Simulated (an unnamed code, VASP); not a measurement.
## GeS2: VASP beside the unnamed code

File INCAR:

```
SYSTEM = GeS2
PREC     = Accurate       ! precision mode
ENCUT    = 520            ! plane-wave cutoff, eV
EDIFF    = 1E-7           ! SCF threshold, eV
ISMEAR   = -1             ! smearing method
SIGMA    = 0.05           ! smearing width, eV
LREAL    = .False.        ! projectors in reciprocal space
LASPH    = .True.         ! aspherical terms in the spheres
NELM     = 80             ! most SCF steps
ALGO     = Normal         ! electronic algorithm
ISIF     = 2              ! what is computed and relaxed
LWAVE    = .False.        ! write WAVECAR
LCHARG   = .True.         ! write CHGCAR
GGA      = PE             ! functional
LELF     = .True.         ! ELF
LVHAR    = .True.       
NBANDS   = 35             ! bands
```

File KPOINTS:

```
regular mesh
0
Gamma
  8 8 3
  0 0 0
```

The input POSCAR:

```
GeS2
1.0
    3.4873495500      0.0000000000      0.0000000000
    0.0000000000      3.4873495500      0.0000000000
    0.0000000000      0.0000000000     11.3804262100
Ge S
2 4
Direct
    0.5000000000      0.5000000000      0.0000000000
    0.0000000000      0.0000000000      0.5000000000
    0.5000000000      0.0000000000      0.1234563400
    0.5000000000      0.0000000000      0.6234563400
    0.0000000000      0.5000000000      0.3765436600
    0.0000000000      0.5000000000      0.8765436600
```

The input input.yaml:

```yaml
crystal:
  lattice:
    - [3.48734955, 0.0, 0.0]
    - [0.0, 3.48734955, 0.0]
    - [0.0, 0.0, 11.38042621]
  atoms:
    - { symbol: Ge, position: [0.5, 0.5, 0.0] }
    - { symbol: Ge, position: [0.0, 0.0, 0.5] }
    - { symbol: S, position: [0.5, 0.0, 0.12345634] }
    - { symbol: S, position: [0.5, 0.0, 0.62345634] }
    - { symbol: S, position: [0.0, 0.5, 0.37654366] }
    - { symbol: S, position: [0.0, 0.5, 0.87654366] }
hamiltonian:
  xc: pbe
  pseudopotentials: { kind: paw }
kpoints:
  mp_grid: { grid: [8, 8, 3] }
scf:
  occupations: { method: fermi_dirac, width: 0.05 }
output:
  forces: true
  stress: true
  eigenvalues: true
  write_density: true
  write_potential: true
  elf: true
  volumetric_format: npy
```

Measurements of this composition are mostly on another form, of space group No. 14.

Alike in both runs: task single point; functional PBE; k mesh 8 × 8 × 3; occupations fermi-dirac, width 0.05 eV; no spin polarisation.

```csv
,VASP,unnamed code
version,VASP 6.6.1,unnamed code
potentials or method,"VASP PAW PBE potentials, release 64 (Ge_d, S)",unnamed-code PAW
plane-wave cutoff (eV),520,420
valence electrons in the cell,52,52
```

```tsv
	VASP	unnamed code	unnamed code less VASP
gap on the k mesh at the Fermi level (eV)	1.17	1.13	-0.042
least direct gap on the mesh (eV)	1.41	1.38	-0.038
pressure (GPa)	2.2	2.5	+0.27
largest component of the traceless stress (GPa)	0.52	0.56	+0.049
rms of the force components (eV/Å)	0.128	0.148	+0.0204
```

Atom by atom the forces differ by 0.020 eV/Å (rms over components).

Caveats: this functional lacks dispersion, which binds the layers, so the pressure and a relaxed spacing across them are unreliable; an odd mesh through Γ misses points on the zone boundary, where band edges often lie (VASP); odd divisions of the mesh miss points on the zone boundary, where band edges often lie, so the gap on the mesh can be too wide (unnamed code).

Cost of the runs:

- unnamed code: 5.1 s of wall time on 2 threads of an Arm Neoverse V1, started by `dft run input.yaml --threads 2 --pin off --max-ram 5120MiB --backend cpu --events-out ev --progress --plain --runs-dir out`.

Each run was timed once on a host shared with other jobs, which can slow it. A run may also have computed things that aren't shown. The unnamed code was a development build.
